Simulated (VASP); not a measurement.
MoSe2: band structure with PBE0

MoSe2, a slab with vacuum:

```
CELL_PARAMETERS angstrom
3.28336 0.00000 0.00000
-1.64168 2.84348 0.00000
0.00000 0.00000 21.22500
ATOMIC_POSITIONS crystal
Se 0.33333 0.66667 0.42100
Se 0.33333 0.66667 0.57900
Mo 0.66667 0.33333 0.50000
```

```json
{
 "Program": "VASP 6.6.1",
 "Task": "band structure",
 "Functional": "PBE0",
 "Potentials or basis": "VASP PAW PBE potentials, release 64 (Se, Mo_sv)",
 "Cutoff": "520 eV",
 "k mesh": "9 × 9 × 1",
 "Occupations": "gaussian, width 0.03 eV",
 "Spin": "no spin polarisation",
 "Grid for exact exchange (PRECFOCK)": "Fast",
 "Exchange at q = 0": "truncated",
 "Dipole correction": "yes",
 "Further INCAR settings": "ALGO = Normal; EDIFF = 1e-06; NBANDS = 20"
}
```

* Largest force: 0.480 eV/Å
* Band gap on the k mesh: 2.67 eV, direct
* Band gap along the path: 2.67 eV, direct
* Ionisation potential of the upper face: 6.02 eV

Forces on the atoms (eV/Å):
```
Se   0.000  0.000  0.480
Se   0.000  0.000 -0.480
Mo   0.000  0.000  0.000
```

Levels at points of the mesh, in eV from the valence-band top:
```
           k point  band 9  band 10  band 11  band 12  band 13  band 14  band 15  band 16  band 17  band 18
(0.00, 0.00, 0.00)   -2.52    -2.30    -1.27    -1.27    -0.47     4.27     4.27     4.53     4.53     5.78
```

Wall time 14 min on 4 MPI ranks on Intel(R) Xeon(R) Platinum 8488C (Sapphire Rapids), on a shared host, peak memory 0.4 GiB a rank.

Caveat: the PAW data sets were made with another functional, which shifts forces and pressure a little; the cell's inner coordinates are idealised or old, which leaves forces on the atoms.
